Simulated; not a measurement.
# CsAgCl2: a trial structure relaxed

Where does CsAgCl2 go from the start given, structure reported for this formula (Cmcm, No. 63)?

Method: DFT PBEsol, scalar-relativistic, plane waves, PAW.

## 1. The system as given

It takes space group Cmcm (No. 63, orthorhombic). The conventional cell has a = 4.374 Å, b = 19.199 Å, c = 5.685 Å, α = 90.00°, β = 90.00°, γ = 90.00°. Cs (site symmetry m2m) has 8 Cl at 3.42 to 3.67 Å as nearest neighbours. Around Ag (site symmetry m2m) lie 5 Cl at 2.48 to 2.87 Å. Around Cl (site symmetry m2m) lie 4 Ag at 2.67 to 2.87 Å and 2 Cs at 3.42 Å. Around Cl (site symmetry m2m) lie 1 Ag at 2.48 Å and 6 Cs at 3.59 to 3.67 Å.

Coordinates:

```
CELL_PARAMETERS angstrom
2.18680 -9.59950 0.00000
2.18680 9.59950 0.00000
0.00000 0.00000 5.68500
ATOMIC_POSITIONS crystal
Cs 0.41700 0.58300 0.25000
Cs 0.58300 0.41700 0.75000
Ag 0.19990 0.80010 0.25000
Ag 0.80010 0.19990 0.75000
Cl 0.78010 0.21990 0.25000
Cl 0.21990 0.78010 0.75000
Cl 0.07050 0.92950 0.25000
Cl 0.92950 0.07050 0.75000
```

## 2. Probe: one point at the start

Input file input.yaml:

```yaml
crystal:
  lattice:
    - [2.1868, -9.5995, 0.0]
    - [2.1868, 9.5995, 0.0]
    - [0.0, 0.0, 5.685]
  atoms:
    - { symbol: Cs, position: [0.417, 0.583, 0.25] }
    - { symbol: Cs, position: [0.583, 0.417, 0.75] }
    - { symbol: Ag, position: [0.1999, 0.8001, 0.25] }
    - { symbol: Ag, position: [0.8001, 0.1999, 0.75] }
    - { symbol: Cl, position: [0.7801, 0.2199, 0.25] }
    - { symbol: Cl, position: [0.2199, 0.7801, 0.75] }
    - { symbol: Cl, position: [0.0705, 0.9295, 0.25] }
    - { symbol: Cl, position: [0.9295, 0.0705, 0.75] }
basis:
  ecutwfc: 420
kpoints:
  mp_grid: { grid: [4, 4, 4] }
hamiltonian:
  xc: pbesol
scf:
  occupations: { method: gaussian, width: 0.1 }
  lower_state_search: "off"
output:
  forces: true
  stress: true
  eigenvalues: true
```

The run is started by

```sh
$ dft run input.yaml --threads 1 --pin off --max-ram 2560MiB --backend cpu --events-out ev --progress --plain --runs-dir out
```

Log:

```text
Warning: RAYON_NUM_THREADS=1 ignored (pool sized by the plan → 1); use --threads N
basis.fft_grid_basis auto: the FFT boxes are laid along the combinations [[1, 1, 0], [0, 1, 0], [0, 0, 1]] of the cell's own vectors, 4.374, 9.845 and 5.685 Å long. The dense box has 30×72×40 points. Along the cell's own vectors, as sized, it would have 72×72×40, 2.40 times as many. Of the 8 symmetry operations that the crystal satisfies within crystal.symmetry.tolerance (time reversal apart; of a slab, those that keep its plane) the dense box along the cell's own vectors carries 8, and the one as laid loses 4 of those. basis.fft_grid_basis: typed keeps the cell's own vectors: state it where this run's energies or levels are differenced outside the engine with another run's, or held beside a run that keeps those vectors.
Engine: dft, aarch64-unknown-linux-gnu
Pseudopotentials: kind: paw
Pseudopotential: Cs, paw, valence charge 9, recommended cutoff 420 eV (normal), Cs.paw
Pseudopotential: Ag, paw, valence charge 19, recommended cutoff 420 eV (normal), Ag.paw
Pseudopotential: Cl, paw, valence charge 7, recommended cutoff 420 eV (normal), Cl.paw
Functional definition: PBEsol
  exchange = pbesol_x
  correlation = pbesol_c
Crystal: 8 atoms, lattice volume = 238.681 Å³
Basis set: ecut = 420 eV, 4685 PW (Γ), FFT grids on a1+a2, a2, a3, exchange–correlation on 60×144×80 points (8 copies of the dense FFT grid, shifted against one another)
Bands: 51, of which v1, the nominal top of the filled ones, is band 42 counted from 1 (41 counted from 0)
Symmetry: 8 space group operations
Space group: Cmcm (ITA 63), of the structure as read, at distance tolerance 6.2e-5 Å
k-points: 21 of 64
Non-local potential: Cs, projectors of the file, l = 0: 3, l = 1: 2, l = 2: 2, l = 3: 2
Non-local potential: Ag, projectors of the file, l = 0: 3, l = 1: 2, l = 2: 2, l = 3: 1
Non-local potential: Cl, projectors of the file, l = 0: 2, l = 1: 2, l = 2: 2
PAW form: soft (Blöchl's): semilocal exchange-correlation on the pseudo side does not see the compensation charge
PAW frozen core: Cs, regenerated for the run's functional, and the local potential with it (the file was generated under x = pbe(κ = 0.804, μ = 0.2195149727645171), c = pbe(β = 0.06672455060314922))
PAW frozen core: Ag, regenerated for the run's functional, and the local potential with it (the file was generated under x = pbe(κ = 0.804, μ = 0.2195149727645171), c = pbe(β = 0.06672455060314922))
PAW frozen core: Cl, regenerated for the run's functional, and the local potential with it (the file was generated under x = pbe(κ = 0.804, μ = 0.2195149727645171), c = pbe(β = 0.06672455060314922))
PAW one-centre angular grid: Cs, 194 points (default); XC on 64 Gauss nodes
PAW one-centre angular grid: Ag, 590 points (default); XC on 64 Gauss nodes
PAW one-centre angular grid: Cl, 110 points (default); XC on 64 Gauss nodes
Initial density: superposition of atomic densities (neutral atoms: chi_scale 0, normalization atom), corrected by the library's trained network
Initial wavefunctions: pseudopotential atomic-orbital guess
Functional: x = pbesol(κ = 0.804, μ = 0.12345679012345678), c = pbesol(β = 0.046)
SCF iter   1: F=—  HF=-30468.925712 eV  |F-HF|=—  |Δ(HF+E_count)|=         —  Δρ=4.91e-3  dr2=7.32e-2  ethr=1.77e-3  ⟨swp⟩=9.9  Hψ=4777  notcnv=0
preconditioner: auto → Resta (q_TF=auto, 2.292 Å⁻¹)  ε∞=4.7  [insulator: Δε(μ)=2.086 eV  Ē_g=10.040 eV  σ=0.100 eV  W_gap=1.00  n_scr=50 (ndim 8)  ℏωp=19.2 eV  f_vac=0.055  D(μ)=0.00/eV (n_scr^D=0)  ε∞_Penn≈4.7]
SCF iter   2: F=—  HF=-30468.906545 eV  |F-HF|=—  |Δ(HF+E_count)|=   1.92e-2  Δρ=1.69e-3  dr2=9.66e-3  ethr=8.71e-5  ⟨swp⟩=2.1  Hψ=1828  notcnv=0  defer=4
SCF iter   3: F=—  HF=-30468.904626 eV  |F-HF|=—  |Δ(HF+E_count)|=   1.92e-3  Δρ=5.87e-4  dr2=8.64e-4  ethr=1.15e-5  ⟨swp⟩=2.0  Hψ=1650  notcnv=0  defer=1
automatic band count: iteration 3 solves 50 bands in place of 51: the levels show a gap, and the empty bands left out lie too high to hold charge; the band table lists the bands solved (type scf.n_extra_bands for more)
SCF iter   4: F=—  HF=-30468.904714 eV  |F-HF|=—  |Δ(HF+E_count)|=   8.72e-5  Δρ=2.39e-4  dr2=1.49e-4  ethr=1.03e-6  ⟨swp⟩=2.1  Hψ=1552  notcnv=0  defer=1
SCF iter   5: F=—  HF=-30468.904804 eV  |F-HF|=—  |Δ(HF+E_count)|=   9.03e-5  Δρ=4.53e-5  dr2=6.93e-6  ethr=1.77e-7  ⟨swp⟩=2.1  Hψ=1566  notcnv=0  defer=1
SCF iter   6: F=—  HF=-30468.904821 eV  |F-HF|=—  |Δ(HF+E_count)|=   1.67e-5  Δρ=1.16e-5  dr2=4.57e-7  ethr=8.25e-9  ⟨swp⟩=2.0  Hψ=1673  notcnv=0  defer=1
SCF iter   7: F=-30468.904821 eV  HF=-30468.904821 eV  |F-HF|=2.30e-8  |Δ(HF+E_count)|=   3.46e-7  Δρ=2.84e-6  dr2=2.86e-8  ethr=1.19e-10  ⟨swp⟩=10.6  Hψ=4621  notcnv=0
SCF 1 converged in 7 iterations: F = -30468.904821 eV  dr2 = 2.86e-8
SCF converged after 7 iterations
Free energy (F): -30468.904821 eV
Harris-Foulkes:  -30468.904821 eV  (|F-HF|=2.30e-8)
Internal energy: -30468.904821 eV  (E = F + TS)
E sigma→0 (E₀):  -30468.904821 eV
Fermi energy:    6.039033 eV
--- Per-component energies (eV) ---
  E_band       = -957.163794
  E_kinetic    = 1983.619455
  E_local      = -10468.706011  (includes V_loc(G=0)·N_el)
  E_nonlocal   = 350.402761
  E_hartree    = 4622.074076
  E_xc         = -1133.245439
  E_vxc        = -1201.954061  (∫ρ·V_xc dr)
  E_paw        = -20209.609590  (= ΣΔE_a)
  E_vpaw       = -864.677618  (= ΣTr[D̂ρ^β])
  E_aug_tail   = 0.000964  (compensation charges beyond the density's cutoff)
  E_ewald      = -5614.688562
  E_core_change = 1.247527  (= ΣΔE_core)
  E_smearing   = -0.000000  (= −TS)
  E_closure    = 0.000000  (closes the sum)
  Σ components = -30468.904821   (vs F -30468.904821, Δ=0.00e0)
--- Forces (eV/Å), atoms counted from 1 ---
  atom   1  Cs     0.00000000     0.01071630     0.00000000
  atom   2  Cs     0.00000000    -0.01071630     0.00000000
  atom   3  Ag     0.00000000    -0.18670056     0.00000000
  atom   4  Ag     0.00000000     0.18670056     0.00000000
  atom   5  Cl     0.00000000     0.26399186     0.00000000
  atom   6  Cl     0.00000000    -0.26399186     0.00000000
  atom   7  Cl     0.00000000    -0.00179574     0.00000000
  atom   8  Cl     0.00000000     0.00179574     0.00000000
  max |Σ_I F_I| component: 0.00e0 eV/Å
--- Stress (GPa, compression-positive) ---
       -1.372832       0.000000       0.000000
        0.000000      -0.915188       0.000000
        0.000000       0.000000      -1.240577
  P = ⅓ Tr σ = -1.1762 GPa (-11.762 kbar)
--- Band table (eV; the first three rows and the last of 21) ---
  k-point 0: bands = ["-84.4974", "-84.4973", "-48.0696", "-48.0693", "-48.0547", "-48.0543", "-48.0301", "-48.0294", "-15.5333", "-15.4792", "-9.4703", "-9.1254", "-8.9305", "-8.8522", "-2.5575", "-2.5504", "-2.2826", "-2.2323", "-2.1652", "-2.0623", "1.1698", "1.2350", "1.4642", "1.5243", "1.6071", "1.6179", "1.6321", "2.4984", "2.5211", "2.8077", "2.9873", "3.0736", "3.0780", "3.0824", "3.3237", "3.4769", "3.6348", "3.7491", "3.9708", "4.2869", "4.3958", "4.5003", "7.1227", "8.3795", "9.5138", "9.6496", "10.0482", "10.2271", "10.2530", "11.2820"]
  k-point 1: bands = ["-84.4974", "-84.4973", "-48.0696", "-48.0694", "-48.0547", "-48.0544", "-48.0300", "-48.0295", "-15.5234", "-15.4851", "-9.4114", "-9.1651", "-8.9362", "-8.8831", "-2.5274", "-2.4951", "-2.2250", "-2.2227", "-2.1398", "-2.0665", "0.9665", "1.2068", "1.4327", "1.5228", "1.5279", "1.5843", "1.6535", "1.8657", "2.4806", "2.6048", "2.7900", "2.8784", "3.1150", "3.1353", "3.3463", "3.5734", "3.9902", "4.0001", "4.3340", "4.3676", "4.4161", "4.4921", "7.7606", "8.6888", "9.6869", "9.7522", "10.5589", "10.6131", "10.7977", "11.0079"]
  k-point 2: bands = ["-84.4974", "-84.4974", "-48.0695", "-48.0695", "-48.0545", "-48.0545", "-48.0297", "-48.0297", "-15.5023", "-15.5023", "-9.2789", "-9.2789", "-8.9276", "-8.9276", "-2.4766", "-2.4766", "-2.1792", "-2.1792", "-2.0925", "-2.0925", "1.0396", "1.0396", "1.3318", "1.3318", "1.4571", "1.4571", "1.6143", "1.6143", "2.4912", "2.4912", "2.7818", "2.7818", "3.1572", "3.1572", "3.3971", "3.3971", "4.1849", "4.1849", "4.4353", "4.4353", "4.5596", "4.5596", "8.9131", "8.9131", "9.8831", "9.8831", "11.0169", "11.0169", "11.1351", "11.1351"]
  k-point 20: bands = ["-84.4974", "-84.4974", "-48.0695", "-48.0695", "-48.0545", "-48.0545", "-48.0297", "-48.0297", "-15.5023", "-15.5023", "-9.2822", "-9.2822", "-8.9240", "-8.9240", "-2.4591", "-2.4591", "-2.1996", "-2.1996", "-2.0922", "-2.0922", "1.0918", "1.0918", "1.3186", "1.3186", "1.3708", "1.3708", "1.6745", "1.6745", "2.4039", "2.4039", "2.8183", "2.8183", "3.1647", "3.1647", "3.4820", "3.4820", "4.1309", "4.1309", "4.3903", "4.3903", "4.5864", "4.5864", "9.1620", "9.1620", "10.1418", "10.1418", "10.4579", "10.4579", "11.1131", "11.1131"]
```

Run time: 15 s. Hardware: 1 thread of Arm Neoverse V1, shared host; peak memory 0.55 GiB.

From the probe: pressure -1.2 GPa, largest force 0.26 eV/Å, gap on this mesh 2.18 eV. The gap decides the next run's mesh: 6×6×6 points and a smearing of 0.02 eV.

[end of part 1 of 3]
